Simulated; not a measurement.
Sr2AlPd2, one structure, two calculations

Cell: a COD entry whose atoms were relaxed with PBE, the cell held.

Space group Fdd2 (No. 43); a = 10.4145, b = 15.5824, c = 6.0437 Å.

| site | Wyckoff | site symmetry | x | y | z |
| --- | --- | --- | --- | --- | --- |
| Sr | 16b | 1 | 0.6673 | 0.5494 | 0.5230 |
| Al | 8a | ..2 | 0.0000 | 0.0000 | 0.0003 |
| Pd | 16b | 1 | 0.1615 | 0.6221 | 0.5302 |

One atom of each set is listed; the run and its k-mesh use a cell of 10 atoms with edges of 8.36, 6.02, 9.37 Å.

First run. The numbers come from a DFT calculation (PBE, plane waves and PAW, scalar-relativistic, 420 eV cutoff, Γ-centred 7×7×7 k-points, Fermi–Dirac smearing 0.05 eV).

```json
{"site": "Sr", "V_zz (10²¹ V/m²)": "-6.61", "η": "0.85"}
{"site": "Al", "V_zz (10²¹ V/m²)": "-2.07", "η": "0.38"}
{"site": "Pd", "V_zz (10²¹ V/m²)": "-8.10", "η": "0.59"}
```

Second run. The same atoms and settings, except that the cutoff is 300 eV.

(1) What does the second run give?

Results:

(1) 

```csv
site,V_zz,η,change of V_zz
Sr,-6.48,0.85,+0.13
Al,-2.06,0.38,+0.01
Pd,-7.86,0.59,+0.24
```

The largest change of V_zz is on Pd, from -8.10 to -7.86. In per cent, |V_zz| changes by -2 on Sr, -1 on Al, -3 on Pd (all sites that start above 2).

The run finds no gap above 0.1 eV (a metal, or nearly one), so the gradients can move by 10 % or more with the k-mesh. Without spin–orbit coupling (the program notes it for Pd and Sr) the gradients can shift by some per cent, and by up to a factor of two, as the program warns. With these PAW files V_zz is typically within 2 to 3 % of all-electron values, but misses above 10 % occur on Pd.

Time and hardware: of two timed runs behind this (inputs of 10 atoms), the shorter needed 1.7 min of wall time and the longer 4 min, on one thread of Arm Neoverse V1. Launch command: `dft run input.yaml --threads 1 --pin off --max-ram 3072MiB --backend cpu --events-out ev --progress --plain --runs-dir out`. The hosts were shared, so the times are rough. The program was a development build.
